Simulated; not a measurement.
Clean, relaxed (100) surface of SnS₂, space group P-3m1 (No. 164) (top face towards +c; atoms held fixed, by place in the list: 1, 2, 3, 4):

```xyz
9
Lattice="3.6513 0.0000 0.0000 0.0000 6.0589 0.0000 0.0000 0.0000 25.4323" Properties=species:S:1:pos:R:3 pbc="T T T"
S     0.0000    4.5851    8.5000
Sn    1.8257    0.0000    9.5540
S     0.0000    1.4738   10.6081
S     1.8257    4.5851   11.6621
Sn    0.0000   -0.0679   12.7417
S     1.8257    1.5263   13.6859
S     0.0000    4.6472   14.9073
Sn    1.8257    0.2345   15.8372
S     0.0000    1.1306   17.2104
```

The calculation used DFT PBEsol, scalar-relativistic, plane waves, PAW. Plane waves to 420 eV, a k mesh through Γ of 7×5×1 on the computed 9-atom cell and Gaussian smearing (0.05 eV); no spin polarisation. A dipole correction removes the field between periodic images along c.

E_ads counts from the clean slab and the free adsorbate (spin-polarised where it has unpaired electrons); negative means bound. With the adsorbate the cell is lengthened along c to keep the vacuum.

**Question.** F$_{2}$ is put at the top (S) at (0.00, 0.19) site, one adsorbate per 22.1 Å². What structure does it relax to?

**Answer.** E_ads = -4.34 eV. Contacts: F–S 1.61 Å, F–Sn 1.94 Å.

```yaml
crystal:
  lattice:
    - [3.65131, 0.00000, 0.00000]
    - [0.00000, 6.05892, 0.00000]
    - [0.00000, 0.00000, 28.18235]
  atoms:
    - { symbol: S, position: [0.00000, 0.75676, 0.30161] }
    - { symbol: Sn, position: [0.50000, 0.00000, 0.33901] }
    - { symbol: S, position: [0.00000, 0.24324, 0.37641] }
    - { symbol: S, position: [0.50000, 0.75676, 0.41381] }
    - { symbol: Sn, position: [0.00006, 0.98869, 0.45212] }
    - { symbol: S, position: [0.50019, 0.23863, 0.48897] }
    - { symbol: S, position: [0.00011, 0.74731, 0.52646] }
    - { symbol: Sn, position: [0.50008, 0.98493, 0.56384] }
    - { symbol: S, position: [0.00014, 0.25731, 0.59656] }
    - { symbol: F, position: [0.00037, 0.20049, 0.65231] }
    - { symbol: F, position: [0.50016, 0.81989, 0.62272] }
```

Each end is the local minimum or symmetric point that its start leads to.

Wall-clock times, where recorded: PBEsol cell relaxation (3 atoms), 3.9 s on 4 threads; PBEsol relaxation (5 runs, 2 to 11 atoms), 62 s to 26 min each on 1 to 4 threads. They ran on various AMD EPYC, Arm Neoverse and Intel Xeon processors (where recorded). Launch command of the longest: `dft run input.yaml --threads 4 --pin off --max-ram 10240MiB --backend cpu --events-out ev --progress --plain --runs-dir out`. Each time covers all that its run computed. Some hosts were shared with other jobs. The program was a development build.
